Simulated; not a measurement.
# Strain response of B₂Ru

Theory: DFT PBEsol, scalar-relativistic, plane waves, PAW. Run with 420 eV cutoff, 12×8×10 k-mesh, Gaussian smearing of 0.10 eV, no spin polarisation.

Reference structure (relaxed):

```xyz
6
Lattice="2.8523 0.0000 0.0000 0.0000 4.6230 0.0000 0.0000 0.0000 4.0230" Properties=species:S:1:pos:R:3 pbc="T T T"
B     0.0000    3.7155    1.4588
B     0.0000    0.9075    1.4588
B     1.4261    1.4040    2.5643
B     1.4261    3.2191    2.5643
Ru    0.0000    0.0000    3.4146
Ru    1.4261    2.3115    0.6085
```

Deformation: biaxial strain in the a-b plane, with the length and tilt of c and the atoms relaxed, all within the symmetry that the strain leaves. Energies are extrapolated to zero smearing. Stress is positive in compression, on the Cartesian axes of the cell above.

| strain (%) | ΔE (meV/atom) | a (Å) | b (Å) | c (Å) | σxx (GPa) | σyy (GPa) | σzz (GPa) |
| --- | --- | --- | --- | --- | --- | --- | --- |
| -4.5 | 81.9 | 2.724 | 4.415 | 4.099 | 34.82 | 37.14 | 0.00 |
| -3.0 | 34.9 | 2.767 | 4.484 | 4.073 | 21.53 | 23.23 | 0.00 |
| -1.5 | 8.4 | 2.809 | 4.554 | 4.048 | 9.97 | 10.89 | 0.00 |
| +0.0 | 0.0 | 2.852 | 4.623 | 4.023 | -0.01 | 0.00 | -0.01 |
| +1.5 | 7.6 | 2.895 | 4.692 | 3.999 | -8.63 | -9.47 | 0.01 |
| +3.0 | 29.5 | 2.938 | 4.762 | 3.975 | -16.01 | -17.63 | 0.00 |
| +4.5 | 63.6 | 2.981 | 4.831 | 3.949 | -22.16 | -24.51 | 0.00 |

Wall-clock times with 6 atoms in the input, where recorded: PBEsol single point, 8.7 s; PBEsol cell relaxation (6 runs), 54 to 92 s each. They ran on one thread of Intel Xeon Platinum 8488C (Sapphire Rapids). Launch command: `dft run input.yaml --threads 1 --pin off --max-ram 2560MiB --backend cpu --events-out ev --progress --plain --runs-dir out`. This isn't a like-for-like benchmark. The hosts were shared, and the program was a development build.
